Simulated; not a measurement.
## Calculated Cl-37 NMR of the central transition for Ca2BN2Cl

Cell: a structure deposited in the COD.

Space group Pnma (No. 62); a = 11.6576, b = 3.8910, c = 8.9650 Å.

| site | Wyckoff | site symmetry | x | y | z |
| --- | --- | --- | --- | --- | --- |
| Ca1 | 4c | .m. | 0.6697 | 0.2500 | 0.4503 |
| Ca5 | 4c | .m. | 0.0896 | 0.2500 | 0.6090 |
| B | 4c | .m. | 0.3353 | 0.2500 | 0.8189 |
| N13 | 4c | .m. | 0.2865 | 0.2500 | 0.6846 |
| N17 | 4c | .m. | 0.8776 | 0.2500 | 0.5434 |
| Cl | 4c | .m. | 0.4388 | 0.2500 | 0.3474 |

One atom of each set is listed.

The numbers come from a DFT calculation (PBE, plane waves and PAW, scalar-relativistic, 420 eV cutoff, Γ-centred 3×7×3 k-points, Fermi–Dirac smearing 0.02 eV).

Cl-37 has I = 3/2 and Q = -63.93 mb (Pyykkö 2018); at 18.8 T its Larmor frequency is ν₀ = 65.4 MHz. Only the quadrupole interaction is simulated: positions count from each site's isotropic chemical shift, and shift anisotropy, dipolar and J coupling are left out.

**Question.** Simulate the second-order pattern (static powder, Gaussian broadening 0.7 kHz) of site Cl (5 Ca at 2.85–2.95 Å).

**Answer.** The calculation gives C_Q = 2.74 MHz and η = 0.56, so ν_Q = 1.37 MHz and the centre of gravity lies at -48.7 ppm (-3.18 kHz).

offset (kHz), height and a bar:
```
   -16.39          0 
   -15.57          2 #
   -14.75         26 ########
   -13.93         37 ###########
   -13.11         38 ###########
   -12.29         40 ############
   -11.47         42 ############
   -10.65         43 #############
    -9.83         46 ##############
    -9.01         48 ##############
    -8.20         51 ###############
    -7.38         55 #################
    -6.56         60 ##################
    -5.74         67 ####################
    -4.92         81 ########################
    -4.10         97 #############################
    -3.28         80 ########################
    -2.46         72 ######################
    -1.64         68 #####################
    -0.82         67 ####################
     0.00         68 ####################
     0.82         62 ###################
     1.63         61 ##################
     2.45         78 #######################
     3.27        100 ##############################
     4.09         54 ################
     4.91         41 ############
     5.73         37 ###########
     6.55         34 ##########
     7.37         24 #######
     8.19          2 #
     9.01          0
```

The largest force is 1.2 eV/Å, so the atoms aren't at the calculated equilibrium and relaxing them would move these values.

Run time: the run behind this (24 atoms in its input) took 75 s of wall time on one thread of Arm Neoverse V1, with a peak memory of 0.88 GiB. The command was `dft run input.yaml --threads 1 --pin off --max-ram 3072MiB --backend cpu --events-out ev --progress --plain --runs-dir out`. The host was shared, so the time is rough. The program was a development build.
